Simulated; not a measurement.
# TlFe2Se2 (I4/mmm): single point with PBE

Aim: the single point of TlFe2Se2 with PBE.

All numbers are computed with an electronic-structure code; they aren't measurements. Logs are shortened: lines on timing, memory, paths and dates and some standing lists are left out, and cuts for length are marked.

### Step 1. Starting point

The structure is tetragonal, space group I4/mmm (No. 139). Conventional cell: a = 3.703 Å, b = 3.703 Å, c = 15.388 Å, α = 90.00°, β = 90.00°, γ = 90.00°. Tl (site symmetry 4/mmm) has 8 Se at 3.42 Å and 4 Tl at 3.70 Å as nearest neighbours. Se (site symmetry 4mm) has 4 Fe at 2.48 Å as nearest neighbours. Fe (site symmetry -4m2) has 4 Se at 2.48 Å and 4 Fe at 2.62 Å as nearest neighbours.

The cell comes from a database or a generator and needn't be the stable form of this composition.

### Step 2. Single point, PBE, collinear spin, ferromagnetic start

input.yaml reads:

```yaml
crystal:
  lattice:
    - [-1.851346, 1.851346, 7.694233]
    - [1.851346, -1.851346, 7.694233]
    - [1.851346, 1.851346, -7.694233]
  atoms:
    - { symbol: Tl, position: [0.0, 0.0, 0.0] }
    - { symbol: Se, position: [0.357305, 0.357305, 0.0] }
    - { symbol: Se, position: [0.642695, 0.642695, 0.0] }
    - { symbol: Fe, position: [0.25, 0.75, 0.5], spin: 4.5 }
    - { symbol: Fe, position: [0.75, 0.25, 0.5], spin: 4.5 }
hamiltonian:
  xc: pbe
  pseudopotentials: { kind: paw }
magnetization:
  spin_polarized: true
kpoints:
  mp_grid: { grid: [10, 10, 10] }
scf:
  occupations: { method: fermi_dirac, width: 0.05 }
output:
  forces: true
  stress: true
  eigenvalues: true
  write_density: true
  write_potential: true
  elf: true
  volumetric_format: npy
```

Potentials or basis: built-in PAW.

Command:

```console
> dft run input.yaml --threads 2 --pin off --max-ram 5120MiB --backend cpu --events-out ev --progress --plain --runs-dir out
```

Output:

```text
Warning: where an SCF of this run starts from atoms to list the orders of its open shells, Fe (sites 3, 4, from 0) starts with 4.00 μB on its 3d shell, in the place of the 4.50 μB that the deck gives it: its open shells can hold no more by Hund's first rule. To start from spheres of the given moment, type scf.initial_density.shell_occupations: []
Warning: RAYON_NUM_THREADS=2 ignored (pool sized by the plan → 2); use --threads N
basis.fft_grid_basis auto: the FFT boxes are laid along the combinations [[1, -1, 0], [0, 1, 0], [1, 0, 1]] of the cell's own vectors, 5.236, 8.127 and 3.703 Å long. The dense box has 36×60×25 points. Along the cell's own vectors, as sized, it would have 60×60×60, 4.00 times as many. Of the 16 symmetry operations that the crystal satisfies within crystal.symmetry.tolerance (time reversal apart; of a slab, those that keep its plane) the dense box along the cell's own vectors carries 16, and the one as laid loses 14 of those. basis.fft_grid_basis: typed keeps the cell's own vectors: state it where this run's energies or levels are differenced outside the engine with another run's, or held beside a run that keeps those vectors. Those combinations have planes normal to reciprocal vector 3, as the cell's own vectors have. Each planar average written beside output.write_density, output.write_potential has a row for each plane of the box: 25. The volumetric files lie along those combinations, not along the cell's own vectors: a cube or XSF file states them, and fields.json those of NumPy files.
Engine: dft, x86_64-unknown-linux-gnu
Pseudopotentials: kind: paw
Pseudopotential: Tl, paw, valence charge 13, recommended cutoff 420 eV (normal), Tl.paw
Pseudopotential: Se, paw, valence charge 16, recommended cutoff 420 eV (normal), Se.paw
Pseudopotential: Fe, paw, valence charge 16, recommended cutoff 420 eV (normal), Fe.paw
Functional definition: PBE
  parameter kappa = 0.804
  parameter beta = 0.06672455060314922
  exchange = pbe_x(kappa = kappa, mu = beta*pi^2/3)
  correlation = pbe_c(beta = beta)
Crystal: 5 atoms, lattice volume = 105.487 Å³
Basis set: ecut = 420 eV, 2077 PW (Γ), FFT grids on a1−a2, a2, a1+a3, exchange–correlation on 72×120×50 points (8 copies of the dense FFT grid, shifted against one another)
Bands: 52, of which v1, the nominal top of the filled ones, is band 39 counted from 1 (38 counted from 0)
Symmetry: 16 space group operations
Space group: I4/mmm (ITA 139), of the structure as read, at distance tolerance 4.7e-5 Å
Magnetic group: BNS 139.531 (UNI 1191), of the structure as read, at distance tolerance 4.7e-5 Å
k-points: 102 of 1000
Non-local potential: Tl, projectors of the file, l = 0: 2, l = 1: 2, l = 2: 2, l = 3: 1
Non-local potential: Se, projectors of the file, l = 0: 2, l = 1: 2, l = 2: 3, l = 3: 1
Non-local potential: Fe, projectors of the file, l = 0: 3, l = 1: 2, l = 2: 3, l = 3: 1
PAW form: soft (Blöchl's): semilocal exchange-correlation on the pseudo side does not see the compensation charge
PAW one-centre angular grid: Tl, 590 points (default); XC on 64 Gauss nodes
PAW one-centre angular grid: Se, 590 points (default); XC on 64 Gauss nodes
PAW one-centre angular grid: Fe, 590 points (default); XC on 64 Gauss nodes
Initial density: superposition of atomic densities (chi_scale 0.1, normalization cell, long waves kept (reshape's long-wave potential 0.31 eV rms))
Starting moments: Σ|m| = 9 μB on 2 of 5 sites
Initial wavefunctions: pseudopotential atomic-orbital guess
Functional: x = pbe(κ = 0.804, μ = 0.2195149727645171), c = pbe(β = 0.06672455060314922)
SCF iter   1: F=—  HF=-31343.655978 eV  |F-HF|=—  |Δ(HF+E_count)|=         —  Δρ=6.75e-2 (↑3.51e-2 ↓6.75e-2)  dr2=4.94e0  dr2_m=2.07e0  M=5.706 μB ∫|m|=5.887 μB  β_m=0.30  ethr=3.10e-3  ⟨swp⟩=6.6  Hψ=38223  notcnv=0  defer=32
Mixer restart at iter 1: flushing history
preconditioner: auto → Kerker (q_TF=auto, 2.589 Å⁻¹)  [metal: Δε(μ)=0.052 eV  Ē_g=11.075 eV  σ=0.050 eV  W_gap=0.25  n_scr=34 (ndim 8)  ℏωp=23.1 eV  f_vac=0.001  D(μ)=1.86/eV (n_scr^D=12)]
spin=Collinear: Kerker preconditioning applied to the charge; magnetization (m = ρ↑ − ρ↓) channel mixes plain (no charge-response kernel on spin).
SCF iter   2: F=—  HF=-31344.179783 eV  |F-HF|=—  |Δ(HF+E_count)|=   5.24e-1  Δρ=4.47e-2 (↑3.05e-2 ↓4.47e-2)  dr2=2.34e0  dr2_m=1.13e0  M=5.728 μB ∫|m|=5.894 μB  β_m=0.61  ethr=3.10e-3  ⟨swp⟩=2.2  Hψ=15544  notcnv=0  defer=840
SCF iter   3: F=—  HF=-31344.513115 eV  |F-HF|=—  |Δ(HF+E_count)|=   3.33e-1  Δρ=1.74e-2 (↑8.45e-3 ↓1.74e-2)  dr2=1.08e0  dr2_m=2.42e-2  M=5.638 μB ∫|m|=5.811 μB  β_m=0.55  ethr=3.03e-3  ⟨swp⟩=2.5  Hψ=16546  notcnv=0  defer=844
SCF iter   4: F=—  HF=-31344.395251 eV  |F-HF|=—  |Δ(HF+E_count)|=   1.18e-1  Δρ=3.98e-3 (↑3.98e-3 ↓3.83e-3)  dr2=1.16e-1  dr2_m=2.11e-3  M=5.696 μB ∫|m|=5.877 μB  β_m=0.78  ethr=1.40e-3  ⟨swp⟩=2.7  Hψ=16003  notcnv=0  defer=938
SCF iter   5: F=—  HF=-31344.389973 eV  |F-HF|=—  |Δ(HF+E_count)|=   5.28e-3  Δρ=2.88e-3 (↑1.75e-3 ↓2.88e-3)  dr2=1.02e-2  dr2_m=3.98e-3  M=5.786 μB ∫|m|=5.971 μB  β_m=0.81  ethr=1.50e-4  ⟨swp⟩=2.2  Hψ=14244  notcnv=0  defer=938
SCF iter   6: F=—  HF=-31344.391021 eV  |F-HF|=—  |Δ(HF+E_count)|=   1.05e-3  Δρ=8.76e-4 (↑6.62e-4 ↓8.76e-4)  dr2=2.54e-3  dr2_m=4.15e-5  M=5.795 μB ∫|m|=5.984 μB  β_m=0.83  ethr=1.33e-5  ⟨swp⟩=2.0  Hψ=17769  notcnv=0  defer=938
SCF iter   7: F=—  HF=-31344.390593 eV  |F-HF|=—  |Δ(HF+E_count)|=   4.28e-4  Δρ=6.14e-4 (↑2.98e-4 ↓6.14e-4)  dr2=8.34e-4  dr2_m=4.22e-5  M=5.797 μB ∫|m|=5.988 μB  β_m=0.92  ethr=3.29e-6  ⟨swp⟩=2.0  Hψ=17162  notcnv=0  defer=938
SCF iter   8: F=—  HF=-31344.390786 eV  |F-HF|=—  |Δ(HF+E_count)|=   1.93e-4  Δρ=2.58e-4 (↑1.98e-4 ↓2.58e-4)  dr2=2.46e-4  dr2_m=1.56e-6  M=5.797 μB ∫|m|=5.988 μB  β_m=0.96  ethr=1.08e-6  ⟨swp⟩=1.8  Hψ=11686  notcnv=0  defer=938
SCF iter   9: F=—  HF=-31344.390788 eV  |F-HF|=—  |Δ(HF+E_count)|=   1.66e-6  Δρ=5.75e-5 (↑5.75e-5 ↓5.06e-5)  dr2=1.37e-5  dr2_m=8.18e-8  M=5.798 μB ∫|m|=5.990 μB  β_m=0.98  ethr=3.20e-7  ⟨swp⟩=2.0  Hψ=12688  notcnv=0  defer=938
SCF iter  10: F=—  HF=-31344.390788 eV  |F-HF|=—  |Δ(HF+E_count)|=   2.09e-8  Δρ=2.31e-5 (↑2.21e-5 ↓2.31e-5)  dr2=2.67e-6  dr2_m=5.02e-9  M=5.798 μB ∫|m|=5.990 μB  β_m=0.99  ethr=1.78e-8  ⟨swp⟩=2.0  Hψ=12229  notcnv=0  defer=938
SCF iter  11: F=—  HF=-31344.390787 eV  |F-HF|=—  |Δ(HF+E_count)|=   1.73e-7  Δρ=6.05e-6 (↑6.05e-6 ↓4.12e-6)  dr2=2.07e-7  dr2_m=4.44e-9  M=5.798 μB ∫|m|=5.990 μB  β_m=0.99  ethr=3.47e-9  ⟨swp⟩=2.3  Hψ=14253  notcnv=0  defer=938
SCF iter  12: F=-31344.390787 eV  HF=-31344.390787 eV  |F-HF|=3.66e-8  |Δ(HF+E_count)|=   1.79e-9  Δρ=2.15e-6 (↑1.89e-6 ↓2.15e-6)  dr2=6.40e-8  dr2_m=1.37e-10  M=5.798 μB ∫|m|=5.990 μB  ethr=1.30e-10  ⟨swp⟩=11.8  Hψ=70517  notcnv=0
SCF 1 converged in 12 iterations: F = -31344.390787 eV  dr2 = 6.40e-8
SCF converged after 12 iterations
Magnetization: 5.7980 μB (41.3990 up, 35.6010 down)
Absolute magnetization: 5.9895 μB (∫|ρ↑−ρ↓|, with the PAW one-centre terms)
Spin contamination: 0.1394 ħ² per cell (⟨S²⟩ above its minimum at these occupations)
Per-site moments (μB) at R_I (Å): [(0.07343217204389647, 1.4095646302727796), (0.03282943949829638, 1.0233109439198824), (0.032829439498295795, 1.0233109439198822), (2.7045722143179542, 1.0233109439198822), (2.7045722143179542, 1.0233109439198822)]
Free energy (F): -31344.390787 eV
Harris-Foulkes:  -31344.390787 eV  (|F-HF|=3.66e-8)
Internal energy: -31344.374395 eV  (E = F + TS)
E sigma→0 (E₀):  -31344.382591 eV
Entropy (-TS):   -0.016392 eV (-3.278 meV/atom)
Fermi energy:    10.923188 eV
--- Per-component energies (eV) ---
  E_band       = -1357.640208
  E_kinetic    = 1264.605591
  E_local      = -13590.611056  (includes V_loc(G=0)·N_el)
  E_nonlocal   = -424.353973
  E_hartree    = 6235.705223
  E_xc         = -672.345551
  E_vxc        = -638.432229  (∫ρ·V_xc dr)
  E_paw        = -16724.462233  (= ΣΔE_a)
  E_vpaw       = -440.279472  (= ΣTr[D̂ρ^β])
  E_aug_tail   = 0.000576  (compensation charges beyond the density's cutoff)
  E_ewald      = -7432.912973
  E_smearing   = -0.016392  (= −TS)
  E_closure    = -0.000000  (closes the sum)
  Σ components = -31344.390787   (vs F -31344.390787, Δ=0.00e0)
--- Forces (eV/Å), atoms counted from 1 ---
  atom   1  Tl    -0.00000000     0.00000000    -0.00000000
  atom   2  Se    -0.00000000     0.00000000    -0.04883674
  atom   3  Se     0.00000000    -0.00000000     0.04883674
  atom   4  Fe     0.00000000    -0.00000000     0.00000000
  atom   5  Fe     0.00000000    -0.00000000     0.00000000
  max |Σ_I F_I| component: 2.08e-17 eV/Å
--- Stress (GPa, compression-positive) ---
       -0.378504       0.000000       0.000000
        0.000000      -0.378504      -0.000000
        0.000000      -0.000000      -0.130887
  P = ⅓ Tr σ = -0.2960 GPa (-2.960 kbar)
--- Band table (eV; the first three rows and the last of 204) ---
  k-point 0 ↑: bands = ["-77.6017", "-77.5712", "-43.7083", "-43.7083", "-43.6891", "-43.6592", "-43.5757", "-43.5757", "-37.1548", "-37.1541", "-37.1508", "-37.1508", "-37.1505", "-37.1505", "-37.1485", "-37.1485", "-37.1439", "-37.1439", "-3.4144", "-2.7640", "-0.9228", "-0.7550", "-0.6312", "-0.6312", "-0.5993", "3.0554", "5.6210", "6.2166", "6.5247", "6.5247", "7.3078", "7.9587", "7.9587", "8.8011", "8.8341", "9.3632", "9.4104", "9.7395", "9.7395", "10.4092", "11.1291", "11.1291", "13.0935", "14.6128", "16.1592", "16.4612", "16.5119", "16.5119", "17.1290", "17.5722", "17.5722", "17.6250"]
  k-point 1 ↑: bands = ["-77.6002", "-77.5726", "-43.7099", "-43.6945", "-43.6876", "-43.6606", "-43.5901", "-43.5745", "-37.1547", "-37.1540", "-37.1509", "-37.1508", "-37.1506", "-37.1505", "-37.1485", "-37.1485", "-37.1439", "-37.1438", "-3.3079", "-2.7192", "-0.8866", "-0.7349", "-0.6418", "-0.6239", "-0.6178", "3.2450", "5.7108", "5.9138", "6.5654", "6.7179", "7.4058", "7.6189", "7.7634", "8.6250", "8.8294", "9.0945", "9.2667", "9.5128", "9.8448", "10.4645", "10.7172", "11.3778", "13.6535", "14.1359", "15.6632", "16.2412", "16.3479", "16.8019", "17.0378", "17.5379", "18.1315", "18.9912"]
  k-point 2 ↑: bands = ["-77.5964", "-77.5764", "-43.7140", "-43.6838", "-43.6643", "-43.6583", "-43.6275", "-43.5714", "-37.1543", "-37.1538", "-37.1510", "-37.1508", "-37.1507", "-37.1505", "-37.1486", "-37.1486", "-37.1437", "-37.1437", "-3.0237", "-2.5944", "-0.7881", "-0.6931", "-0.6700", "-0.6604", "-0.6179", "3.7789", "5.5333", "5.9695", "6.6465", "6.8594", "6.9314", "7.4319", "7.6471", "8.3330", "8.3721", "8.7597", "9.0354", "9.0887", "9.9576", "10.2096", "10.5130", "11.4601", "13.5236", "14.0146", "14.3852", "16.1586", "16.1847", "16.5671", "18.6882", "18.7632", "18.8262", "18.9754"]
  k-point 101 ↓: bands = ["-74.4901", "-74.4562", "-40.6715", "-40.6673", "-40.6673", "-40.6372", "-40.5145", "-40.5145", "-37.1435", "-37.1422", "-37.1422", "-37.1422", "-37.1416", "-37.1416", "-37.1398", "-37.1398", "-37.1375", "-37.1375", "-3.2307", "-2.8174", "-0.8947", "-0.7363", "-0.6108", "-0.6108", "-0.5807", "3.6302", "5.2604", "7.7981", "7.7981", "7.9123", "8.4273", "8.4273", "9.1496", "10.3969", "10.8255", "11.0537", "12.0244", "12.0745", "12.0745", "12.6178", "12.8404", "12.9521", "12.9521", "15.7067", "15.7067", "16.3131", "16.7103", "17.0931", "17.3440", "19.2871", "19.2871", "20.0575"]
```

Wall time 60 s (2 threads of Intel Xeon at 2.70GHz, shared host); peak memory 0.99 GiB.

What came out:

```
Free energy            : -31344.3908 eV
Pressure               : -0.3 GPa
Largest force          : 0.049 eV/Å
Band gap on the k mesh : none (metal or under the smearing width)
Net moment             : 5.80 μB per cell
Absolute moment        : 5.99 μB per cell
Site moments           : Tl +0.07; Se +0.03; Fe +2.70 μB
```

Forces in eV/Å, atoms in the order of the input:
```
Tl   0.000  0.000  0.000
Se   0.000  0.000 -0.049
Se   0.000  0.000  0.049
Fe   0.000  0.000  0.000
Fe   0.000  0.000  0.000
```

Caveat: only a ferromagnetic start was run, and an antiferromagnetic order may lie lower in energy. The run has no spin-orbit coupling, so splittings on Tl are missing.
